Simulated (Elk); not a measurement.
Runs of Elk 11.2.3 (patched build) on AlN. Symmetry: F-43m, No. 216, cubic system. Conventional cell: a = 4.368 Å, b = 4.368 Å, c = 4.368 Å, α = 90.00°, β = 90.00°, γ = 90.00°. Al (site symmetry -43m) has 4 N at 1.89 Å as nearest neighbours. Around N (site symmetry -43m) lie 4 Al at 1.89 Å. Measurements of this composition are mostly on another form, of space group No. 186.

| task | level | potentials or basis | band path | tasks | muffin-tin radii | gmaxvr | lmaxapw | rgkmax | gap on the mesh (eV) | V0 of scaled cells (Å³/atom) | B0 (GPa) |
| --- | --- | --- | --- | --- | --- | --- | --- | --- | --- | --- | --- |
| band structure | PBEsol | APW+lo | G-X-W-K-G-L-U-W-L-K | [0, 21] | Al 1.83, N 1.5 bohr | 14 | 9 | 8 | 3.19 | - | - |
| band structure | TB-mBJ | APW+lo | G-X-W-K-G-L-U-W-L-K | [0, 21] | Al 1.83, N 1.5 bohr | 14 | 9 | 8 | 4.84 | - | - |
| equation of state | PBEsol | APW+lo converged | - | - | Al 1.83, N 1.5 bohr | 20 | 10 | 10 | - | 10.48 | 200 |
| equation of state | PBEsol | APW+lo converged | - | - | N 1.5, Al 1.83 bohr | 20 | 10 | 10 | - | 10.48 | 200 |
| single point | PBEsol | APW+lo converged | - | [0, 33, 43, 53] | N 1.5, Al 1.83 bohr | 20 | 10 | 10 | 3.19 | - | - |
| equation of state | LDA | APW+lo converged | - | - | N 1.5, Al 1.83 bohr | 20 | 10 | 10 | - | 10.24 | (a) |
| band structure | LDA | APW+lo | G-X-W-K-G-L-U-W-L-K | [0, 21] | Al 1.83, N 1.5 bohr | 14 | 9 | 8 | 3.24 | - | - |

Alike in all rows: no spin polarisation; cell as given; k mesh 10 × 10 × 10; smearing fermi-dirac 0.05 eV.

Task: Estimate the missing entries.

Result: (a) 210.

Caveats: some core charge leaks from the spheres (some runs); this is a model potential without an energy functional, so only levels have meaning (some runs).

A k mesh can miss the band edges.

Runs at the PBE level aren't shown here.

Wall time of the runs with 2 atoms in the input: LDA band structure, 40 s on 2 threads; PBEsol band structure, 45 s on 2 threads; TB-mBJ band structure, 2 min on 2 threads; LDA equation of state, 8.9 min on 4 threads; PBEsol single point (2 runs), 3.4 to 26 min each on 4 threads; PBEsol equation of state, 29 min on 2 threads. They ran on various Arm Neoverse and Intel Xeon processors. Launch command of the longest: `OMP_NUM_THREADS=2 elk`. Each time covers all that its run computed. The hosts were shared with other jobs, which can slow a run.
